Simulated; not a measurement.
# HfB2 (P6/mmm): further runs

The runs below take HfB2 through relaxation of the atoms, band structure, with PBEsol.

Everything below comes from runs of the program. Logs are shortened: lines on timing, memory, paths and dates and some standing lists are left out, and cuts for length are marked.

### 1 The structure

It takes space group P6/mmm (No. 191, hexagonal). Conventional cell: a = 3.140 Å, b = 3.140 Å, c = 3.480 Å, α = 90.00°, β = 90.00°, γ = 120.00°. Hf (site symmetry 6/mmm) has 12 B at 2.51 Å as nearest neighbours. B (site symmetry -6m2) is surrounded by 3 B at 1.81 Å.

### 2 Relaxation of the atoms, PBEsol, 9.90 Å³/atom

input.yaml reads:

```yaml
crystal:
  lattice:
    - [3.14, -0.0628, 0.0]
    - [-1.6243863954, 2.7507197679, 0.0]
    - [0.0, 0.0, 3.48]
  atoms:
    - { symbol: Hf, position: [0.0, 0.0, 0.0] }
    - { symbol: B, position: [0.6666666667, 0.3333333333, 0.5] }
    - { symbol: B, position: [0.3333333333, 0.6666666667, 0.5] }
hamiltonian:
  xc: pbesol
  pseudopotentials: { kind: paw }
kpoints:
  mp_grid: { grid: [8, 8, 7] }
scf:
  occupations: { method: fermi_dirac, width: 0.05 }
output:
  forces: true
  stress: true
  eigenvalues: true
relax:
  f_tol: 0.01
  max_steps: 40
```

Potentials or basis: built-in PAW.

Launch:

```
dft run input.yaml --threads 2 --pin off --max-ram 5632MiB --backend cpu --events-out ev --progress --plain --runs-dir out
```

Output:

```text
Warning: output.stress: scf.convergence.dr2_threshold = 1e-7 eV (the SCF's general default) is looser than the 3e-10 eV advised for a printed stress (1e-10 eV for each atom of the cell: 3). What an SCF threshold leaves in a stress goes as its square root, and in the free energy as the threshold itself, and one threshold admits the most on a small cell: of the crystals measured, under no hybrid functional and no lock of the moments, on runs that ended without the residual-converged pass, on stresses that held no estimate of that error, the worst erred by over 100 MPa in a component at 1e-7 eV an atom and by under 5 at 1e-10. Every solve of this run answers to scf.convergence.dr2_threshold, and the tensor of one is reported: a single SCF on the reported geometry and on this run's grids (its basis.xc_grid and basis.ecutrho_ratio typed), with scf.convergence.dr2_threshold at 3e-10 eV or tighter, prints it and tightens no other solve. Else set scf.convergence.dr2_threshold to 3e-10 eV or tighter. The threshold is an SCF's pass mark: one that does not reach it within its budget of iterations ends unconverged, or closes short of it on a stop that the run arms, and scf.convergence.dr2_threshold's page says what that costs each kind of run
Warning: RAYON_NUM_THREADS=2 ignored (pool sized by the plan → 2); use --threads N
Engine: dft, aarch64-unknown-linux-gnu
Pseudopotentials: kind: paw
Pseudopotential: Hf, paw, valence charge 26, recommended cutoff 420 eV (normal), Hf.paw
Pseudopotential: B, paw, valence charge 3, recommended cutoff 420 eV (normal), B.paw
Functional definition: PBEsol
  exchange = pbesol_x
  correlation = pbesol_c
Crystal: 3 atoms, lattice volume = 29.703 Å³
Basis set: ecut = 420 eV, 567 PW (Γ), exchange–correlation on 48×48×48 points (8 copies of the dense FFT grid, shifted against one another)
Bands: 20, of which v1, the nominal top of the filled ones, is band 16 counted from 1 (15 counted from 0)
Symmetry: 4 space group operations
Space group: P2/m (ITA 10), of the structure as read, at distance tolerance 3.1e-5 Å
k-points: 136 of 448
Non-local potential: Hf, projectors of the file, l = 0: 3, l = 1: 2, l = 2: 2, l = 3: 3
Non-local potential: B, projectors of the file, l = 0: 2, l = 1: 2, l = 2: 1
PAW form: soft (Blöchl's): semilocal exchange-correlation on the pseudo side does not see the compensation charge
PAW frozen core: Hf, regenerated for the run's functional, and the local potential with it (the file was generated under x = pbe(κ = 0.804, μ = 0.2195149727645171), c = pbe(β = 0.06672455060314922))
PAW frozen core: B, regenerated for the run's functional, and the local potential with it (the file was generated under x = pbe(κ = 0.804, μ = 0.2195149727645171), c = pbe(β = 0.06672455060314922))
PAW one-centre angular grid: Hf, 590 points (default); XC on 64 Gauss nodes
PAW one-centre angular grid: B, 110 points (default); XC on 64 Gauss nodes
Initial density: superposition of atomic densities (neutral atoms: chi_scale 0, normalization atom), corrected by the library's trained network
Initial wavefunctions: pseudopotential atomic-orbital guess
Functional: x = pbesol(κ = 0.804, μ = 0.12345679012345678), c = pbesol(β = 0.046)
SCF iter   1: F=—  HF=-15906.562990 eV  |F-HF|=—  |Δ(HF+E_count)|=         —  Δρ=6.01e-3  dr2=1.91e-2  ethr=1.77e-3  ⟨swp⟩=4.3  Hψ=10621  notcnv=0
preconditioner: auto → none  [metal: Δε(μ)=0.054 eV  Ē_g=17.399 eV  σ=0.050 eV  W_gap=0.26  n_scr=8 (ndim 8)  ℏωp=37.3 eV  f_vac=0.000  D(μ)=0.26/eV (n_scr^D=0)  sad-step TF]
SCF iter   2: F=—  HF=-15906.558731 eV  |F-HF|=—  |Δ(HF+E_count)|=   4.26e-3  Δρ=3.40e-3  dr2=6.54e-3  ethr=5.98e-5  ⟨swp⟩=1.1  Hψ=3825  notcnv=0
SCF iter   3: F=—  HF=-15906.557062 eV  |F-HF|=—  |Δ(HF+E_count)|=   1.67e-3  Δρ=1.14e-3  dr2=5.90e-4  ethr=2.04e-5  ⟨swp⟩=2.0  Hψ=4191  notcnv=0
SCF iter   4: F=—  HF=-15906.556769 eV  |F-HF|=—  |Δ(HF+E_count)|=   2.93e-4  Δρ=1.37e-4  dr2=1.62e-6  ethr=1.84e-6  ⟨swp⟩=2.0  Hψ=4897  notcnv=0
iter 5 did not close the SCF: its close was put off for the readings that it lacked (scf_convergence_deferred on its scf_iter line)
SCF iter   5: F=-15906.556768 eV  HF=-15906.556768 eV  |F-HF|=1.24e-7  |Δ(HF+E_count)|=   5.08e-7  Δρ=3.40e-5  dr2=2.86e-7  ethr=5.06e-9  ⟨swp⟩=2.0  Hψ=4900  notcnv=0
SCF iter   6: F=-15906.556768 eV  HF=-15906.556768 eV  |F-HF|=2.82e-10  |Δ(HF+E_count)|=   3.26e-8  Δρ=4.24e-6  dr2=2.37e-9  ethr=8.93e-10  ⟨swp⟩=2.1  Hψ=9460  notcnv=0
SCF 1 converged in 6 iterations: F = -15906.556768 eV  dr2 = 2.37e-9
relax step   1: F+E_penalty+E_count = -15906.55676828 eV  Δ(F+E_penalty+E_count) = +0.000e0 eV  max|allowed force component| = 4.849e-2 eV/Å  Δτ_max = 0.0000 Å  (6 SCF iters, dr2 threshold 2.50e-6 eV, accepted)
Initial density: handed on by an earlier stage of this run
Initial wavefunctions: those handed on with the density
iter 1 solved again at ethr=3.21e-8 eV; its pass at ethr=3.10e-3 eV (dr2=1.03e-5 eV) is discarded
SCF iter   1: F=—  HF=-15906.556828 eV  |F-HF|=—  |Δ(HF+E_count)|=         —  Δρ=1.74e-4  dr2=1.04e-5  ethr=3.21e-8  ⟨swp⟩=1.0  Hψ=8765  notcnv=0
preconditioner: auto → none  [metal: Δε(μ)=0.056 eV  Ē_g=17.402 eV  σ=0.050 eV  W_gap=0.27  n_scr=8 (ndim 8)  ℏωp=37.3 eV  f_vac=0.000  D(μ)=0.26/eV (n_scr^D=0)]
SCF iter   2: F=—  HF=-15906.556838 eV  |F-HF|=—  |Δ(HF+E_count)|=   1.02e-5  Δρ=4.94e-5  dr2=6.11e-7  ethr=3.21e-8  ⟨swp⟩=2.0  Hψ=3459  notcnv=0
SCF iter   3: F=-15906.556838 eV  HF=-15906.556838 eV  |F-HF|=4.52e-8  |Δ(HF+E_count)|=   1.94e-7  Δρ=1.24e-5  dr2=5.09e-8  ethr=4.59e-10  ⟨swp⟩=4.9  Hψ=11092  notcnv=0
SCF 2 converged in 3 iterations: F = -15906.556838 eV  dr2 = 5.09e-8
relax step   2: F+E_penalty+E_count = -15906.55683800 eV  Δ(F+E_penalty+E_count) = -6.972e-5 eV  max|allowed force component| = 2.966e-2 eV/Å  Δτ_max = 0.0009 Å  (3 SCF iters, dr2 threshold 1.47e-7 eV, accepted)
SCF iter   1: F=—  HF=-15906.556880 eV  |F-HF|=—  |Δ(HF+E_count)|=         —  Δρ=2.91e-4  dr2=2.87e-5  ethr=8.83e-7  ⟨swp⟩=2.2  Hψ=5816  notcnv=0
preconditioner: auto → none  [metal: Δε(μ)=0.057 eV  Ē_g=17.402 eV  σ=0.050 eV  W_gap=0.28  n_scr=8 (ndim 8)  ℏωp=37.3 eV  f_vac=0.000  D(μ)=0.25/eV (n_scr^D=0)]
SCF iter   2: F=—  HF=-15906.556882 eV  |F-HF|=—  |Δ(HF+E_count)|=   2.48e-6  Δρ=8.44e-5  dr2=1.77e-6  ethr=8.97e-8  ⟨swp⟩=2.0  Hψ=4184  notcnv=0
SCF iter   3: F=—  HF=-15906.556882 eV  |F-HF|=—  |Δ(HF+E_count)|=   5.05e-7  Δρ=2.55e-5  dr2=2.51e-7  ethr=5.52e-9  ⟨swp⟩=2.1  Hψ=3880  notcnv=0
SCF iter   4: F=-15906.556882 eV  HF=-15906.556882 eV  |F-HF|=2.67e-9  |Δ(HF+E_count)|=   8.19e-8  Δρ=1.05e-5  dr2=1.34e-8  ethr=3.13e-10  ⟨swp⟩=4.9  Hψ=10764  notcnv=0
SCF 3 converged in 4 iterations: F = -15906.556882 eV  dr2 = 1.34e-8
relax step   3: F+E_penalty+E_count = -15906.55688159 eV  Δ(F+E_penalty+E_count) = -4.359e-5 eV  max|allowed force component| = 3.274e-4 eV/Å  Δτ_max = 0.0014 Å  (4 SCF iters, accepted)
SCF converged after 4 iterations
Free energy (F): -15906.556882 eV
Harris-Foulkes:  -15906.556882 eV  (|F-HF|=2.67e-9)
Internal energy: -15906.554769 eV  (E = F + TS)
E sigma→0 (E₀):  -15906.555825 eV
Entropy (-TS):   -0.002112 eV (-0.704 meV/atom)
Fermi energy:    20.530512 eV
--- Per-component energies (eV) ---
  E_band       = 126.075664
  E_kinetic    = 525.948570
  E_local      = -5283.924379  (includes V_loc(G=0)·N_el)
  E_nonlocal   = -1216.192223
  E_hartree    = 2516.510624
  E_xc         = -364.445812
  E_vxc        = -345.965936  (∫ρ·V_xc dr)
  E_paw        = -6958.714120  (= ΣΔE_a)
  E_vpaw       = 1413.192687  (= ΣTr[D̂ρ^β])
  E_aug_tail   = -0.000008  (compensation charges beyond the density's cutoff)
  E_ewald      = -5127.017934
  E_core_change = 1.280513  (= ΣΔE_core)
  E_smearing   = -0.002112  (= −TS)
  E_closure    = -0.000000  (closes the sum)
  Σ components = -15906.556882   (vs F -15906.556882, Δ=0.00e0)
--- Forces (eV/Å), atoms counted from 1 ---
  atom   1  Hf     0.00000000     0.00000000     0.00000000
  atom   2  B     -0.00004400     0.00032743     0.00000000
  atom   3  B      0.00004400    -0.00032743     0.00000000
  max |Σ_I F_I| component: 0.00e0 eV/Å
--- Stress (GPa, compression-positive) ---
       -3.010987      10.672436       0.000000
       10.672434      -3.178209       0.000000
        0.000000       0.000000      -5.674021
  P = ⅓ Tr σ = -3.9544 GPa (-39.544 kbar)
--- Band table (eV; the first three rows and the last of 136) ---
  k-point 0: bands = ["-41.3371", "-10.2214", "-9.7577", "-9.6832", "6.6726", "8.6757", "8.7013", "8.7044", "8.7123", "8.7143", "8.7174", "8.8126", "17.2400", "17.3837", "17.6830", "17.7078", "24.2310", "24.4457", "24.8281", "24.8629"]
  k-point 1: bands = ["-41.3358", "-10.2753", "-9.7537", "-9.6793", "6.9927", "8.6727", "8.7013", "8.7080", "8.7084", "8.7135", "8.7183", "8.8126", "15.6697", "17.5123", "17.8868", "19.2565", "22.6282", "22.9737", "24.1574", "24.5845"]
  k-point 2: bands = ["-41.3328", "-10.3937", "-9.7449", "-9.6707", "7.8492", "8.6727", "8.6985", "8.7012", "8.7049", "8.7176", "8.7275", "8.8127", "13.8152", "18.1328", "18.4632", "20.9354", "21.2708", "21.6233", "22.6972", "23.2143"]
  k-point 135: bands = ["-41.2863", "-10.4376", "-10.3243", "-9.8124", "8.6614", "8.6860", "8.7053", "8.7150", "8.7403", "8.7607", "8.7714", "10.0010", "12.8042", "15.7688", "15.9457", "17.4766", "23.5419", "25.8079", "26.4593", "27.2973"]
--- Relaxed structure (3 steps of the walk, 3 accepted, 0 SCFs on fresh bases) ---
  F+E_penalty+E_count = -15906.55688159 eV   max|allowed force component| = 3.274e-4 eV/Å
  atoms:
    - { symbol: Hf, position: [0.0, 0.0, 0.0] }
    - { symbol: B, position: [0.6671924694684898, 0.33304955203826203, 0.49999999999999994] }
    - { symbol: B, position: [0.33280753053151, 0.6669504479617379, 0.49999999999999994] }
```

Run time: 5.1 s. Hardware: 2 threads of Arm Neoverse V2, shared host; peak memory 0.37 GiB.

Results:

```
Free energy               : -15906.5569 eV
Energy gained by relaxing : 0.0 meV/atom
Ionic steps               : 3
Pressure after relaxing   : -4.0 GPa
Band gap on the k mesh    : none (metal or under the smearing width)
```

Caveat: the PAW data sets come from PBE, with cores solved anew for the run's functional, which leaves a small shift of forces and pressure; the thresholds are loose for stress.

### 3 Relaxation of the atoms, PBEsol, 9.90 Å³/atom

input.yaml: that of step 2 with these lines changed.

```diff
@@ -2,4 +2,4 @@
   lattice:
-    - [3.14, -0.0628, 0.0]
-    - [-1.6243863954, 2.7507197679, 0.0]
+    - [3.14, -0.0314, 0.0]
+    - [-1.5971931977, 2.7350197679, 0.0]
     - [0.0, 0.0, 3.48]
```

Potentials or basis: built-in PAW.

Launch:

```
dft run input.yaml --threads 2 --pin off --max-ram 5632MiB --backend cpu --events-out ev --progress --plain --runs-dir out
```

Wall time 5.1 s (2 threads of Arm Neoverse V2, shared host); peak memory 0.37 GiB.

Results (log left out):

| Quantity | Value |
| --- | --- |
| Free energy | -15906.5864 eV |
| Energy gained by relaxing | 0.0 meV/atom |
| Ionic steps | 3 |
| Pressure after relaxing | -4.3 GPa |
| Band gap on the k mesh | none (metal or under the smearing width) |

Caveat: the PAW data sets come from PBE, with cores solved anew for the run's functional, which leaves a small shift of forces and pressure; the thresholds are loose for stress.

### 4 Band structure, PBEsol

input.yaml reads:

```yaml
crystal:
  lattice:
    - [3.14, 0.0, 0.0]
    - [-1.57, 2.7193197679, 0.0]
    - [0.0, 0.0, 3.48]
  atoms:
    - { symbol: Hf, position: [0.0, 0.0, 0.0] }
    - { symbol: B, position: [0.6666666667, 0.3333333333, 0.5] }
    - { symbol: B, position: [0.3333333333, 0.6666666667, 0.5] }
hamiltonian:
  xc: pbesol
  pseudopotentials: { kind: paw }
kpoints:
  mp_grid: { grid: [10, 10, 8] }
  band_path:
    path:
      - [[0.0, 0.0, 0.0], [0.5, 0.0, 0.0], [0.3333333333, 0.3333333333, 0.0], [0.0, 0.0, 0.0], [0.0, 0.0, 0.5], [0.5, 0.0, 0.5], [0.3333333333, 0.3333333333, 0.5], [0.0, 0.0, 0.5]]
      - [[0.5, 0.0, 0.5], [0.5, 0.0, 0.0]]
      - [[0.3333333333, 0.3333333333, 0.0], [0.3333333333, 0.3333333333, 0.5]]
    npoints: 14
scf:
  occupations: { method: fermi_dirac, width: 0.05 }
  n_extra_bands: 7
output:
  forces: true
  stress: true
  eigenvalues: true
  fatbands: true
  write_density: true
  write_potential: true
  elf: true
  volumetric_format: npy
```

Potentials or basis: built-in PAW.

Launch:

```
dft run input.yaml --threads 2 --pin off --max-ram 5632MiB --backend cpu --events-out ev --progress --plain --runs-dir out
```

Output:

```text
Warning: RAYON_NUM_THREADS=2 ignored (pool sized by the plan → 2); use --threads N
scf.n_extra_bands = 7 over 16 filled bands (N_el = 32.0): the run solves 23 bands
[... 7 set-up lines as earlier in the session ...]
Crystal: 3 atoms, lattice volume = 29.715 Å³
Basis set: ecut = 420 eV, 563 PW (Γ), exchange–correlation on 48×48×48 points (8 copies of the dense FFT grid, shifted against one another)
Bands: 23, of which v1, the nominal top of the filled ones, is band 16 counted from 1 (15 counted from 0)
Symmetry: 24 space group operations
Space group: P6/mmm (ITA 191), of the structure as read, at distance tolerance 3.1e-5 Å
k-points: 70 of 800
[... 5 set-up lines as earlier in the session ...]
[... 19 lines left out ...]
E sigma→0 (E₀):  -15906.595019 eV
Entropy (-TS):   -0.002593 eV (-0.864 meV/atom)
Fermi energy:    20.269828 eV
--- Per-component energies (eV) ---
  E_band       = 125.650463
  E_kinetic    = 525.799991
  E_local      = -5283.446207  (includes V_loc(G=0)·N_el)
  E_nonlocal   = -1216.221346
  E_hartree    = 2516.094405
  E_xc         = -364.411977
  E_vxc        = -345.921717  (∫ρ·V_xc dr)
  E_paw        = -6958.686526  (= ΣΔE_a)
  E_vpaw       = 1413.251437  (= ΣTr[D̂ρ^β])
  E_aug_tail   = -0.000008  (compensation charges beyond the density's cutoff)
  E_ewald      = -5127.002568
  E_core_change = 1.280513  (= ΣΔE_core)
  E_smearing   = -0.002593  (= −TS)
  E_closure    = 0.000000  (closes the sum)
  Σ components = -15906.596316   (vs F -15906.596316, Δ=0.00e0)
--- Forces (eV/Å), atoms counted from 1 ---
  atom   1  Hf     0.00000000     0.00000000     0.00000000
  atom   2  B      0.00000000     0.00000000     0.00000000
  atom   3  B     -0.00000000    -0.00000000     0.00000000
  max |Σ_I F_I| component: 1.85e-17 eV/Å
--- Stress (GPa, compression-positive) ---
       -4.021085      -0.000000       0.000000
        0.000000      -4.021085       0.000000
        0.000000       0.000000      -4.927932
  P = ⅓ Tr σ = -4.3234 GPa (-43.234 kbar)
--- Band table (eV; the first three rows and the last of 70) ---
  k-point 0: bands = ["-41.3530", "-10.2273", "-9.7420", "-9.7420", "6.6698", "8.6651", "8.6808", "8.6967", "8.6967", "8.6983", "8.6983", "8.7913", "17.3344", "17.4845", "17.4845", "17.6777", "24.3495", "24.3495", "25.0139", "25.0139", "25.4068", "25.4068", "25.4818"]
  k-point 1: bands = ["-41.3519", "-10.2691", "-9.7390", "-9.7390", "6.9164", "8.6628", "8.6807", "8.6950", "8.6950", "8.6998", "8.6998", "8.7913", "15.8954", "17.6457", "17.6457", "19.0313", "23.0291", "23.0291", "24.4982", "24.4982", "25.4898", "27.1098", "27.1098"]
  k-point 2: bands = ["-41.3494", "-10.3684", "-9.7317", "-9.7317", "7.5968", "8.6602", "8.6806", "8.6874", "8.6874", "8.7075", "8.7075", "8.7914", "14.2601", "18.1116", "18.1116", "20.5135", "21.7403", "21.7403", "23.3087", "23.3087", "25.5103", "27.9561", "29.4898"]
  k-point 69: bands = ["-41.2917", "-10.3099", "-10.3012", "-10.1597", "8.6680", "8.6796", "8.6894", "8.6949", "8.6970", "8.7118", "8.7639", "10.8543", "11.8485", "14.9427", "17.0983", "17.1909", "24.8052", "25.8819", "26.8601", "27.3531", "27.5693", "28.1927", "29.4681"]
```

bands.tsv:

```text
# k_distance	band_0	band_1	band_2	band_3	band_4	band_5	band_6	band_7	band_8	band_9	band_10	band_11	band_12	band_13	band_14	band_15	band_16	band_17	band_18	band_19	band_20	band_21	band_22
[... 147 lines left out ...]
8.891906	-61.561011	-30.565344	-30.510709	-30.510709	-11.596983	-11.596983	-11.576960	-11.576260	-11.576260	-11.560447	-11.504452	-8.909283	-8.909283	-5.506996	-3.034304	-3.034304	4.620231	5.481208	6.540447	6.540447	7.536118	7.536118	9.987768
8.956388	-61.560761	-30.573663	-30.509254	-30.509254	-11.595425	-11.595425	-11.577709	-11.576583	-11.576583	-11.560230	-11.504434	-8.939266	-8.939266	-5.401523	-3.043567	-3.043567	4.537883	5.480919	6.885704	6.885704	7.470963	7.470963	9.718484
9.020871	-61.560676	-30.576473	-30.508759	-30.508759	-11.594894	-11.594894	-11.577956	-11.576682	-11.576682	-11.560156	-11.504427	-8.949386	-8.949386	-5.365097	-3.046531	-3.046531	4.502463	5.489358	7.026013	7.026013	7.441130	7.441130	9.612008
```

fatbands.tsv:

```text
# ik	k_distance	band	e_minus_ef	hf0_l0_5S	hf0_l0_6S	hf0_l1_5P	hf0_l2_5D	hf0_l3_4F	b1_l0_2S	b1_l1_2P	b2_l0_2S	b2_l1_2P
# fermi_ev = 20.269828
# lock_threshold_ev = 1e-12
# [0, 0, 0] at k_distance = 0.000000
# [0.5, 0, 0] at k_distance = 1.155286
# [0.3333333333, 0.3333333333, 0] at k_distance = 1.822291
# [0, 0, 0] at k_distance = 3.156301
# [0, 0, 0.5] at k_distance = 4.059057
# [0.5, 0, 0.5] at k_distance = 5.214343
# [0.3333333333, 0.3333333333, 0.5] at k_distance = 5.881348
# [0, 0, 0.5] at k_distance = 7.215358
# [0.5, 0, 0.5] at k_distance = 7.215358
# [0.5, 0, 0] at k_distance = 8.118114
# [0.3333333333, 0.3333333333, 0] at k_distance = 8.118114
# [0.3333333333, 0.3333333333, 0.5] at k_distance = 9.020871
# jumps = 99 114
# n_points = 129
0	0.000000	0	-61.622820	0.953722	0.023585	0.000000	0.002268	0.000000	0.010211	0.000000	0.010211	0.000000
0	0.000000	1	-30.497084	0.000000	0.000000	0.953404	0.000000	0.000002	0.000000	0.023281	0.000000	0.023281
0	0.000000	2	-30.011869	0.000000	0.000000	0.992605	0.000000	0.000034	0.000000	0.003651	0.000000	0.003651
0	0.000000	3	-30.011869	0.000000	0.000000	0.992605	0.000000	0.000034	0.000000	0.003651	0.000000	0.003651
0	0.000000	4	-13.599984	0.040545	0.454899	0.000000	0.018512	0.000000	0.242543	0.000000	0.242543	0.000000
0	0.000000	5	-11.604695	0.000000	0.000000	0.000290	0.000000	0.994705	0.000000	0.002489	0.000000	0.002489
[... 1877 lines left out ...]
81	5.738419	20	7.258135	0.000000	0.000000	0.000000	0.591216	0.000005	0.165168	0.035152	0.165168	0.035152
81	5.738419	21	7.973303	0.000082	0.001430	0.000586	0.496378	0.000586	0.000000	0.219869	0.000000	0.219869
81	5.738419	22	8.658546	0.000000	0.000000	0.000153	0.
```

Run time: 2.8 s. Hardware: 2 threads of Arm Neoverse V2, shared host; peak memory 0.36 GiB.

What came out:

* Free energy: -15906.5963 eV
* Pressure: -4.3 GPa
* Band gap on the k mesh: none (metal or under the smearing width)

Levels at the corners of the path, in eV from the Fermi level:
```
point  band 12  band 13  band 14  band 15  band 16  band 17  band 18  band 19  band 20  band 21
    Γ   -11.48    -2.94    -2.79    -2.79    -2.59     4.08     4.08     4.74     4.74     5.14
    M    -9.65    -8.81    -4.03    -3.25    -2.79     2.30     2.79     5.66     5.79     6.42
    K    -8.09    -8.09    -7.63    -2.47    -2.47     1.84     1.84     3.53     9.51     9.51
    Γ   -11.48    -2.94    -2.79    -2.79    -2.59     4.08     4.08     4.74     4.74     5.14
    A   -11.12    -8.26    -1.00    -1.00     0.39     0.39     1.06     1.06     2.30     5.27
    L   -10.19    -7.30    -4.85    -4.62    -2.54     4.17     4.21     6.32     7.29     7.44
    H    -8.95    -8.95    -5.37    -3.05    -3.05     4.50     5.49     7.03     7.03     7.44
    A   -11.12    -8.26    -1.00    -1.00     0.39     0.39     1.06     1.06     2.30     5.27
    L   -10.19    -7.30    -4.85    -4.62    -2.54     4.17     4.21     6.32     7.29     7.44
    M    -9.65    -8.81    -4.03    -3.25    -2.79     2.30     2.79     5.66     5.79     6.42
    K    -8.09    -8.09    -7.63    -2.47    -2.47     1.84     1.84     3.53     9.51     9.51
    H    -8.95    -8.95    -5.37    -3.05    -3.05     4.50     5.49     7.03     7.03     7.44
```

Caveat: spin-orbit coupling is left out, which moves the levels of the heavy elements; the PAW data sets come from PBE, with cores solved anew for the run's functional, which leaves a small shift of forces and pressure.

(Continued in part 2 of 2.)
